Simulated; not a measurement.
**AlAs: one input, then a changed one**

The cell is COD entry 1540257, as deposited and not checked against the literature; nothing was relaxed. The listed cell was then made from it by scaling, straining or moving an atom.

First run: DFT, PBE, all-electron PAW with datasets made for the crystal, scalar-relativistic.

Command: `dft run input.yaml --threads 1 --pin off --max-ram 2048MiB --backend cpu --events-out ev --progress --plain --runs-dir out` The run took 11 s on 1 thread of Arm Neoverse V2, on a shared host.

```yaml
crystal:
  lattice:
    - [-0.056608, 2.8304, 2.8304]
    - [2.8304, -0.056608, 2.8304]
    - [2.773792, 2.773792, 0.0]
  atoms:
    - { symbol: Al, position: [0.0, 0.0, 0.0] }
    - { symbol: As, position: [0.75, 0.75, 0.75] }
kpoints:
  mp_grid: { grid: [10, 10, 10] }
scf:
  occupations: { method: fermi_dirac, width: 0.05 }
hamiltonian:
  xc: pbe
  pseudopotentials: { kind: all_electron, datasets: crystal }
output:
  forces: true
  stress: true
  eigenvalues: true
  efg: { contact_densities: true }
```

Result: converged; pressure 2.73 GPa; largest force 0.335 eV/Å; gap on the k mesh 1.32 eV; 8 SCF iterations.

A second run of a changed input logged this at its end:

```
SCF iter   1: F=—  HF=-68132.565643 eV  |F-HF|=—  |Δ(HF+E_count)|=         —  Δρ=3.91e-2  dr2=9.00e-1  ethr=1.07e-2  ⟨swp⟩=3.0  Hψ=8444  notcnv=0
preconditioner: auto → none  [insulator: Δε(μ)=1.859 eV  Ē_g=10.155 eV  σ=0.050 eV  W_gap=1.00  n_scr=8 (ndim 8)  ℏωp=15.6 eV  f_vac=0.000  D(μ)=0.00/eV (n_scr^D=0)  ε∞_Penn≈3.4]
SCF iter   2: F=—  HF=-68132.390142 eV  |F-HF|=—  |Δ(HF+E_count)|=   1.76e-1  Δρ=1.58e-2  dr2=8.77e-2  ethr=1.07e-2  ⟨swp⟩=2.2  Hψ=2767  notcnv=0
iter 3 solved again at ethr=1.07e-4 eV; its pass at ethr=1.10e-3 eV (dr2=8.58e-3 eV) is discarded
SCF iter   3: F=—  HF=-68132.396889 eV  |F-HF|=—  |Δ(HF+E_count)|=   6.75e-3  Δρ=4.36e-3  dr2=8.36e-3  ethr=1.07e-4  ⟨swp⟩=2.4  Hψ=6214  notcnv=0  defer=14
SCF iter   4: F=—  HF=-68132.397174 eV  |F-HF|=—  |Δ(HF+E_count)|=   2.84e-4  Δρ=5.26e-4  dr2=9.10e-5  ethr=1.05e-4  ⟨swp⟩=2.1  Hψ=2278  notcnv=0  defer=5
SCF iter   5: F=—  HF=-68132.397715 eV  |F-HF|=—  |Δ(HF+E_count)|=   5.41e-4  Δρ=1.70e-4  dr2=1.56e-5  ethr=1.14e-6  ⟨swp⟩=3.0  Hψ=3620  notcnv=0  defer=3
Error: did not converge after 5 iterations: dr2 = 1.56e-5 (threshold 6.25e-8), under the density mixer `msr1`, which `scf.mixing.algorithm: auto` chose by the deck's other keys (type `scf.mixing.algorithm: msr1` to keep it); raise `scf.max_iter`, which need not help a stalled SCF, or adjust the mixing (`scf.mixing`) or, under a smearing, its width (`scf.occupations.width`, in either direction: another width is another result); this SCF holds its density and magnetisation to the symmetry operations that it keeps, and cannot end on a state that breaks one of them: if the state sought breaks one, re-run with `crystal.symmetry.detect: false`, without `crystal.symmetry.time_reversal: true`, on a non-collinear deck whose state breaks time reversal, with `crystal.symmetry.time_reversal: false` beside it (there exact exchange or a DFT+U term alone can polarise the run; a magnetic state wants starting moments), where the deck allows it (that run may end on another state, and need not converge either); this run sums exchange and correlation on more points than the dense box has (`basis.xc_grid`), where a deck that converges on the dense box may not converge: try another level (where the key is left out runs that use forces, runs that use the stress, dielectric runs by a finite field, finite-displacement phonons, runs of phonons.displacement_patterns under a GGA or a meta-GGA, phonons by method: dfpt, dielectric runs by the response, runs on support functions, runs on PAW files under a meta-GGA or a hybrid on one, runs at kind: all_electron or under a hybrid on a GGA, runs under a text's formulas of a gradient, and runs on PAW files that evaluate rPW86 or Becke's exchange or LYP's correlation can take a finer level, which can go by the root key accuracy; a number is taken as typed), or, where it is served, `1`, the dense box, on which forces and the stress change with where the atoms sit on the grid; a lower level also moves a field's Born charges, by the response (dielectric, § Limitations, in the input reference) or by a finite field; under a meta-GGA, try another mixer (`scf.mixing.algorithm: anderson` or `broyden`); mind that the stability of the state on which such a run converges can go unchecked at the default of `scf.lower_state_search`; see `basis.xc_grid`, Limitations — the other mixer that `auto` picks from is left to try (`scf.mixing.algorithm: broyden`); it can need more iterations, either can converge an SCF that the other leaves open, and the two can end on different states; the input reference at `scf.mixing.algorithm` says more, and from which start to try it
```

Problem. What was wrong with the input?

Solution. Too few SCF iterations, by this change (others could give a like log):
```diff
@@ -11,4 +11,5 @@
 scf:
   occupations: { method: fermi_dirac, width: 0.05 }
+  max_iter: 5
 hamiltonian:
   xc: pbe
```
